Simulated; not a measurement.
**Why doesn't this GdSe calculation finish?**

GdSe is taken as an experimental structure (space group Fm-3m), 2 atoms in the cell. Source: COD entry 9008640; it may be a high-temperature, high-pressure or metastable form.

All numbers below come from DFT, PBE, PAW, plane waves, scalar-relativistic.

```yaml
crystal:
  lattice:
    - [0.0, 2.8855, 2.8855]
    - [2.8855, 0.0, 2.8855]
    - [2.8855, 2.8855, 0.0]
  atoms:
    - { symbol: Gd, position: [0.0, 0.0, 0.0] }
    - { symbol: Se, position: [0.5, 0.5, 0.5] }
hamiltonian:
  xc: pbe
  pseudopotentials: { kind: paw }
basis:
  ecutwfc: 420
kpoints:
  mp_grid: { grid: [6, 6, 6] }
scf:
  occupations: { method: gaussian, width: 0.03 }
  lower_state_search: "off"
  algorithm: density_mixing
  max_iter: 70
  mixing: { algorithm: anderson, ndim: 1, beta: 0.1, preconditioner: none }
output:
  forces: true
  stress: true
```

The starting density is a sum of atomic densities corrected by a trained network, so it is already close to self-consistency.

Spin is off, though the compound may be magnetic.

The run was started with:
```sh
dft run input.yaml --threads 2 --pin off --max-ram 5120MiB --backend cpu --events-out ev --progress --plain --runs-dir out
```

It took 2.3 s on 2 threads of Arm Neoverse V1 (shared host), peak memory 0.28 GiB.

```tsv
iteration	Harris–Foulkes energy + 14798 (eV)	density residual (eV)
1	0.2088	2.63e-02
2	0.2123	5.42e-03
3	0.2097	4.07e-03
4	0.2066	3.95e-03
5	0.2034	3.95e-03
6	0.2001	3.96e-03
7	0.1968	3.96e-03
14	0.1758	3.27e-03
20	0.1632	2.26e-03
26	0.1550	1.45e-03
32	0.1499	8.86e-04
39	0.1464	4.94e-04
45	0.1447	3.00e-04
51	0.1436	1.85e-04
57	0.1429	1.16e-04
64	0.1424	6.68e-05
66	0.1423	5.71e-05
67	0.1423	5.27e-05
68	0.1422	4.87e-05
69	0.1422	4.50e-05
70	0.1422	4.15e-05
```

The run ends with: did not converge after 70 iterations: onsite_residual = 7.09e-4 (threshold 1.00e-7), under the density mixer `anderson` [...]

**Question.** Diagnose the failure and say what to change.

**Answer.** The residual is still falling at the end, but too slowly: by 2.8 decades in 70 iterations (from 2.6e-02 to 4.1e-05 eV); the run has run out of iterations. The test that isn't met at the end is that of the on-site occupations (PAW one-centre and Hubbard) (residual 7.09e-4 eV). The setting at fault is “linear mixing, β 0.1, no preconditioner”: with the default settings (MSR1 mixing, preconditioner Kerker) the same cell converges in 15 iterations, with no gap on the k-mesh. With simple mixing and a small β each step removes only a small part of the error. Changes that cure it: a switch to direct minimisation allowed after 20 iterations, with a limit of 70 (26 iterations); iteration limit raised to 200 (172 iterations). Converges, but to another state than the default run: mixing history raised to 8 (25 iterations, a free energy 52.2 meV/atom higher, pressure 2.8 GPa against 2.9). No help: β raised to 0.5 (cycles, last residual 2e+03 eV).
